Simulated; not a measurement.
# MoPt2 (Immm): a series of runs

Runs on MoPt2. Level: PBEsol. Tasks: band structure.

All numbers are computed with an electronic-structure code; they aren't measurements. Logs are shortened: lines on timing, memory, paths and dates and some standing lists are left out, and cuts for length are marked.

**1. The structure**

Symmetry: Immm, No. 71, orthorhombic system. Conventional cell: a = 2.748 Å, b = 3.915 Å, c = 8.238 Å, α = 90.00°, β = 90.00°, γ = 90.00°. Pt (site symmetry mm2) has 3 Pt at 2.42 to 2.75 Å and 4 Mo at 2.68 Å as nearest neighbours. Mo (site symmetry mmm) has 10 Pt at 2.68 to 2.91 Å and 2 Mo at 2.75 Å as nearest neighbours.

**2. Band structure, PBEsol**

Input file input.yaml:

```yaml
crystal:
  lattice:
    - [-1.374, 1.9575, 4.119]
    - [1.374, -1.9575, 4.119]
    - [1.374, 1.9575, -4.119]
  atoms:
    - { symbol: Pt, position: [0.353, 0.353, 0.0] }
    - { symbol: Pt, position: [0.647, 0.647, 0.0] }
    - { symbol: Mo, position: [0.0, 0.0, 0.0] }
kpoints:
  mp_grid: { grid: [9, 9, 9] }
  band_path:
    path:
      - [0.0, 0.0, 0.0]
      - [-0.2778182554, 0.2778182554, 0.2778182554]
      - [-0.4713557733, 0.4713557733, 0.0842807376]
      - [-0.5, 0.5, 0.0]
      - [-0.75, 0.25, 0.25]
      - [-0.5, 0.0, 0.5]
      - [-0.7221817446, -0.2778182554, 0.7221817446]
      - [-0.5, -0.5, 0.5]
    npoints: 6
scf:
  occupations: { method: fermi_dirac, width: 0.05 }
hamiltonian:
  xc: pbesol
  pseudopotentials: { kind: all_electron, lapw: { basis_error: 0.002 } }
output:
  forces: true
  stress: true
  eigenvalues: true
```

Potentials or basis: all-electron LAPW, scalar-relativistic.

Command:

```sh
dft run input.yaml --threads 2 --pin off --max-ram 8192MiB --backend cpu --events-out ev --progress --plain --runs-dir out
```

The program printed:

```text
Warning: RAYON_NUM_THREADS=2 ignored (pool sized by the plan → 2); use --threads N
LAPW: plane waves up to 9.539 Å⁻¹, error target 2.0e-3 eV per atom; small_component_spin mean_spin; Mo in spheres of 1.211 Å, 32 of its electrons in bands, Dirac shells []; Pt in spheres of 1.211 Å, 48 of its electrons in bands, Dirac shells [] (how accurate: hamiltonian.pseudopotentials.lapw.basis_error, Limitations)
Engine: dft, aarch64-unknown-linux-gnu
Pseudopotentials: kind: all_electron
Pseudopotential: Pt, LAPW, valence charge 48, lapw/all_electron/scalar/gaussian/Pt, Koelling and Harmon's equation, gaussian nucleus
Pseudopotential: Mo, LAPW, valence charge 32, lapw/all_electron/scalar/gaussian/Mo, Koelling and Harmon's equation, gaussian nucleus
Functional definition: PBEsol
  exchange = pbesol_x
  correlation = pbesol_c
Crystal: 3 atoms, lattice volume = 44.314 Å³
Basis set: ecut = 346.6730432006059 eV, 637 PW (Γ), FFT grids on a1+a3, a2+a3, a3, exchange–correlation at level 2
Bands: 77, of which v1, the nominal top of the filled ones, is band 64 counted from 1 (63 counted from 0)
Symmetry: 8 space group operations
Space group: Immm (ITA 71), of the structure as read, at distance tolerance 3.5e-5 Å
k-points: 125 of 729
Non-local potential: Pt, projectors of the file, none
Non-local potential: Mo, projectors of the file, none
Initial density: superposition of atomic densities (chi_scale 0.1, normalization cell, long waves kept (reshape's long-wave potential 0.00 eV rms))
Initial wavefunctions: plane waves of lowest kinetic energy (no species holds an atomic orbital)
Functional: x = pbesol(κ = 0.804, μ = 0.12345679012345678), c = pbesol(β = 0.046)
iter 1 solved again at ethr=1.39e-3 eV; its pass at ethr=1.00e-1 eV (dr2=1.78e0 eV) is discarded
SCF iter   1: F=—  HF=-1111757.886501 eV  |F-HF|=—  |Δ(HF+E_count)|=         —  Δρ=7.05e-2  dr2=1.78e0  ethr=1.39e-3  ⟨swp⟩=2.0  Hψ=57222  notcnv=0
preconditioner: auto → Kerker (q_TF=auto, 3.256 Å⁻¹)  [metal: Δε(μ)=0.021 eV  Ē_g=13.093 eV  σ=0.050 eV  W_gap=0.11  n_scr=34 (ndim 8)  ℏωp=28.4 eV  f_vac=0.009  D(μ)=1.57/eV (n_scr^D=10)]
SCF iter   2: F=—  HF=-1111756.471140 eV  |F-HF|=—  |Δ(HF+E_count)|=    1.42e0  Δρ=3.71e-2  dr2=8.23e-1  ethr=1.39e-3  ⟨swp⟩=2.0  Hψ=29011  notcnv=0
SCF iter   3: F=—  HF=-1111756.337530 eV  |F-HF|=—  |Δ(HF+E_count)|=   1.34e-1  Δρ=2.81e-2  dr2=5.68e-1  ethr=6.43e-4  ⟨swp⟩=2.0  Hψ=28459  notcnv=0
SCF iter   4: F=—  HF=-1111756.234297 eV  |F-HF|=—  |Δ(HF+E_count)|=   1.03e-1  Δρ=1.62e-2  dr2=1.32e-1  ethr=4.44e-4  ⟨swp⟩=2.0  Hψ=26300  notcnv=0
SCF iter   5: F=—  HF=-1111756.221432 eV  |F-HF|=—  |Δ(HF+E_count)|=         —  Δρ=5.09e-3  dr2=1.47e-2  ethr=1.03e-4  ⟨swp⟩=2.0  Hψ=28625  notcnv=0
the basis was enlarged: its passes take 343.7 KiB over the memory plan, 2 of 2 planned eigensolver slots
iter 6 solved again at ethr=1.13e-6 eV; its pass at ethr=1.15e-5 eV (dr2=1.44e-3 eV) is discarded
SCF iter   6: F=—  HF=-1111756.219765 eV  |F-HF|=—  |Δ(HF+E_count)|=   1.67e-3  Δρ=1.98e-3  dr2=1.44e-3  ethr=1.13e-6  ⟨swp⟩=2.0  Hψ=47621  notcnv=0
SCF iter   7: F=—  HF=-1111756.219738 eV  |F-HF|=—  |Δ(HF+E_count)|=   2.73e-5  Δρ=8.98e-4  dr2=5.78e-4  ethr=1.13e-6  ⟨swp⟩=2.0  Hψ=27934  notcnv=0
SCF iter   8: F=—  HF=-1111756.219662 eV  |F-HF|=—  |Δ(HF+E_count)|=   7.57e-5  Δρ=2.97e-4  dr2=5.89e-5  ethr=4.52e-7  ⟨swp⟩=2.0  Hψ=27934  notcnv=0
SCF iter   9: F=—  HF=-1111756.219653 eV  |F-HF|=—  |Δ(HF+E_count)|=   9.46e-6  Δρ=5.01e-5  dr2=2.63e-6  ethr=4.60e-8  ⟨swp⟩=2.0  Hψ=27934  notcnv=0
SCF iter  10: F=—  HF=-1111756.219652 eV  |F-HF|=—  |Δ(HF+E_count)|=   4.20e-7  Δρ=2.19e-5  dr2=4.58e-7  ethr=2.05e-9  ⟨swp⟩=2.0  Hψ=27934  notcnv=0
SCF iter  11: F=-1111756.219652 eV  HF=-1111756.219652 eV  |F-HF|=4.63e-8  |Δ(HF+E_count)|=   2.06e-7  Δρ=7.25e-6  dr2=2.70e-8  ethr=3.58e-10  ⟨swp⟩=2.0  Hψ=27934  notcnv=0
SCF 1 converged in 11 iterations: F = -1111756.219652 eV  dr2 = 2.70e-8
NSCF: frozen V_eff on 43 k-points
SCF converged after 11 iterations
Free energy (F): -1111756.219652 eV
Harris-Foulkes:  -1111756.219652 eV  (|F-HF|=4.63e-8)
Internal energy: -1111756.204416 eV  (E = F + TS)
E sigma→0 (E₀):  -1111756.212034 eV
Entropy (-TS):   -0.015237 eV (-5.079 meV/atom)
Fermi energy:    28.190061 eV
--- Per-component energies (eV) ---
  E_band       = -17403.543157
  E_kinetic    = 1251476.731333
  E_xc         = -22420.894157
  E_electrostatic = -2340812.041592  (all electrons and nuclei)
  E_smearing   = -0.015237  (= −TS)
  E_closure    = 0.000000  (closes the sum)
  E_atoms      = -1111729.916276  (free atoms, spherical and without spin; not in F)
  Σ components = -1111756.219652   (vs F -1111756.219652, Δ=0.00e0)
  Basis errors (estimates in eV, not in F): energy 5.6e-4 per atom: plane waves 4.8e-4 (2.6e-4 summed), levels above the bands 1.5e-153, relativity 5.9e-8, radial functions 8.3e-5, core shells 7.7e-8; eigenvalues (radial functions only) 5.8e-6; not estimated: angular momenta, meshes, grids; target (lapw.basis_error) 2.0e-3; muffin-tin radii Mo 1.211 Å, Pt 1.211 Å
--- Forces (eV/Å), atoms counted from 1 ---
  atom   1  Pt     0.00000000    -0.00000000    -4.90928193
  atom   2  Pt     0.00000000     0.00000000     4.90928193
  atom   3  Mo     0.00000000    -0.00000000    -0.00000000
  max |Σ_I F_I| component: 7.89e-31 eV/Å
--- Stress (GPa, compression-positive) ---
        1.925015      -0.000000       0.000000
       -0.000000       5.454103       0.000000
        0.000000       0.000000      26.675518
  P = ⅓ Tr σ = 11.3515 GPa (113.515 kbar)
--- Band table (eV; the first three rows and the last of 125) ---
  k-point 0: bands = ["-487.8710", "-487.8710", "-487.8575", "-487.8575", "-487.8129", "-487.8129", "-444.7482", "-347.7331", "-347.7129", "-347.7003", "-275.4248", "-275.4248", "-275.4198", "-275.4198", "-275.3893", "-275.3893", "-275.3823", "-275.3823", "-275.3513", "-275.3513", "-189.8943", "-189.8898", "-189.8841", "-189.8782", "-189.8507", "-70.8617", "-70.8159", "-39.3868", "-39.3853", "-39.3817", "-39.3807", "-39.3392", "-39.3389", "-39.3387", "-39.3386", "-39.3310", "-39.3293", "-39.3248", "-39.3218", "-39.3140", "-39.3122", "-33.1257", "-25.3951", "-25.0637", "-25.0192", "-24.8391", "-24.8286", "-24.8180", "-7.2913", "-7.2472", "-6.7114", "18.2200", "21.9774", "22.1298", "22.9607", "23.3787", "23.7783", "24.2327", "24.3911", "25.0304", "25.2597", "26.1651", "26.4712", "26.6447", "27.4002", "29.2331", "30.5563", "33.2999", "34.3508", "36.7255", "37.9743", "38.7760", "41.0027", "42.3723", "45.1937", "45.8055", "45.8229"]
  k-point 1: bands = ["-487.8710", "-487.8710", "-487.8575", "-487.8575", "-487.8129", "-487.8129", "-444.7482", "-347.7331", "-347.7129", "-347.7003", "-275.4248", "-275.4248", "-275.4198", "-275.4198", "-275.3893", "-275.3893", "-275.3823", "-275.3823", "-275.3513", "-275.3513", "-189.8943", "-189.8898", "-189.8841", "-189.8782", "-189.8507", "-70.8596", "-70.8150", "-39.3867", "-39.3853", "-39.3817", "-39.3807", "-39.3391", "-39.3389", "-39.3388", "-39.3387", "-39.3310", "-39.3294", "-39.3251", "-39.3220", "-39.3139", "-39.3121", "-33.1138", "-25.3898", "-25.0565", "-25.0198", "-24.8739", "-24.8621", "-24.8144", "-7.2850", "-7.2328", "-6.8229", "18.7196", "22.2583", "22.4498", "22.8032", "23.2974", "23.3244", "24.1060", "24.2875", "24.7713", "25.3525", "25.8692", "26.3784", "27.5816", "27.6017", "29.1800", "30.4142", "33.9660", "34.6236", "36.2256", "36.3163", "40.3632", "41.7090", "43.0349", "43.0356", "43.9914", "45.4153"]
  k-point 2: bands = ["-487.8710", "-487.8710", "-487.8575", "-487.8575", "-487.8129", "-487.8129", "-444.7482", "-347.7331", "-347.7129", "-347.7003", "-275.4248", "-275.4248", "-275.4198", "-275.4198", "-275.3893", "-275.3893", "-275.3823", "-275.3823", "-275.3513", "-275.3513", "-189.8943", "-189.8898", "-189.8841", "-189.8782", "-189.8507", "-70.8544", "-70.8127", "-39.3867", "-39.3852", "-39.3818", "-39.3808", "-39.3392", "-39.3391", "-39.3387", "-39.3384", "-39.3309", "-39.3296", "-39.3256", "-39.3225", "-39.3136", "-39.3117", "-33.0830", "-25.3740", "-25.0390", "-25.0274", "-24.9594", "-24.9350", "-24.8157", "-7.2649", "-7.1994", "-7.0963", "19.8933", "21.9934", "22.8544", "22.8772", "23.1560", "23.3362", "24.1093", "24.1208", "24.8094", "25.1548", "26.4212", "26.4522", "27.6772", "28.0724", "29.3595", "29.6839", "33.7091", "35.1037", "36.2915", "36.4047", "40.5034", "41.0417", "42.5209", "42.5699", "44.2506", "44.7195"]
  k-point 124: bands = ["-487.8710", "-487.8710", "-487.8575", "-487.8575", "-487.8129", "-487.8129", "-444.7482", "-347.7331", "-347.7129", "-347.7003", "-275.4248", "-275.4248", "-275.4198", "-275.4198", "-275.3893", "-275.3893", "-275.3823", "-275.3823", "-275.3513", "-275.3513", "-189.8943", "-189.8898", "-189.8841", "-189.8782", "-189.8507", "-70.8510", "-70.8236", "-39.3864", "-39.3850", "-39.3820", "-39.3811", "-39.3390", "-39.3389", "-39.3388", "-39.3386", "-39.3303", "-39.3300", "-39.3252", "-39.3220", "-39.3142", "-39.3118", "-33.1151", "-25.3214", "-25.1167", "-24.9589", "-24.9100", "-24.8884", "-24.8190", "-7.2784", "-7.2429", "-6.8216", "20.5898", "21.0180", "21.2354", "21.7745", "22.2725", "24.0227", "24.1485", "24.5067", "25.2407", "26.2272", "26.9453", "26.9897", "27.3473", "28.7247", "29.3826", "29.4040", "29.7322", "32.8806", "37.4518", "39.2286", "41.5003", "43.3359", "43.4681", "44.5458", "45.7195", "46.7961"]
```

Run time: 96 s. Hardware: 2 threads of Arm Neoverse V2, shared host; peak memory 1.1 GiB.

What came out:

* Free energy: -1111756.2197 eV
* Pressure: 11.4 GPa
* Largest force: 4.909 eV/Å
* Band gap along the path: none (metal or under the smearing width)

Forces in eV/Å, atoms in the order of the input:
```
Pt   0.000  0.000 -4.909
Pt   0.000  0.000  4.909
Mo   0.000  0.000  0.000
```

Stress tensor (GPa, compression positive):
```
 1.93  0.00  0.00
 0.00  5.45  0.00
 0.00  0.00 26.68
```

Levels at the corners of the path, in eV from the Fermi level:
```csv
point,band 59,band 60,band 61,band 62,band 63,band 64,band 65,band 66,band 67,band 68
Γ,-3.80,-3.16,-2.93,-2.02,-1.72,-1.55,-0.79,1.04,2.37,5.11
X,-2.62,-1.47,-0.97,-0.95,0.29,0.45,0.72,1.67,2.04,2.25
L,-3.37,-2.80,-1.63,-1.42,-0.33,-0.19,0.62,1.30,3.28,4.63
T,-3.46,-2.48,-2.44,-0.56,-0.24,-0.23,0.38,0.64,3.05,4.95
W,-3.39,-2.63,-2.60,-1.71,-1.60,0.13,0.99,2.95,3.12,3.72
R,-3.24,-2.11,-1.60,0.24,0.55,0.64,1.80,1.93,2.50,2.51
X1,-2.62,-1.47,-0.97,-0.95,0.29,0.45,0.72,1.67,2.04,2.25
Z,-3.20,-2.96,-2.71,-1.74,-1.23,-0.70,1.19,1.20,1.71,2.10
```

Caveat: the k mesh is thin for a metal, which can move the energy by tens of meV per atom; spin-orbit coupling is left out, which moves the levels of the heavy elements; forces of over 1 eV/Å show positions far from the minimum, so gaps and moduli don't describe the material at rest.

**3. Band structure, PBEsol, spin-orbit coupling, no magnetisation**

Changes to input.yaml since step 2:

```diff
@@ -27,2 +27,5 @@
   pseudopotentials: { kind: all_electron, lapw: { basis_error: 0.002 } }
+magnetization:
+  noncollinear: true
+  spin_orbit: true
 output:
```

Potentials or basis: all-electron LAPW, relativistic spinors.

Command:

```sh
dft run input.yaml --threads 2 --pin off --max-ram 8192MiB --backend cpu --events-out ev --progress --plain --runs-dir out
```

Run time: 19 min. Hardware: 2 threads of Arm Neoverse V2, shared host; peak memory 2.9 GiB.

Results (log left out):

| Item | Value |
| --- | --- |
| Free energy | -1113583.7985 eV |
| Pressure | 11.0 GPa |
| Largest force | 4.909 eV/Å |
| Band gap along the path | none (metal or under the smearing width) |

Forces in eV/Å, atoms in the order of the input:
```
Pt   0.000  0.000 -4.909
Pt   0.000  0.000  4.909
Mo   0.000  0.000  0.000
```

Stress tensor (GPa, compression positive):
```
 1.71  0.00  0.00
 0.00  5.31  0.00
 0.00  0.00 26.11
```

Levels at the corners of the path, in eV from the Fermi level:
```tsv
point	band 123	band 124	band 125	band 126	band 127	band 128	band 129	band 130
Γ	-2.03	-2.03	-1.62	-1.62	-1.45	-1.45	-0.74	-0.74
X	-0.94	-0.94	0.23	0.23	0.51	0.51	0.84	0.84
L	-1.44	-1.44	-0.35	-0.35	-0.17	-0.17	0.58	0.58
T	-0.57	-0.57	-0.45	-0.45	-0.15	-0.15	0.28	0.28
W	-1.75	-1.75	-1.58	-1.58	0.13	0.13	0.98	0.98
R	0.08	0.08	0.45	0.45	0.80	0.80	1.86	1.86
X1	-0.94	-0.94	0.23	0.23	0.51	0.51	0.84	0.84
Z	-1.74	-1.74	-1.16	-1.16	-0.65	-0.65	1.05	1.05
```

Caveat: the k mesh is thin for a metal, which can move the energy by tens of meV per atom; forces of over 1 eV/Å show positions far from the minimum, so gaps and moduli don't describe the material at rest.
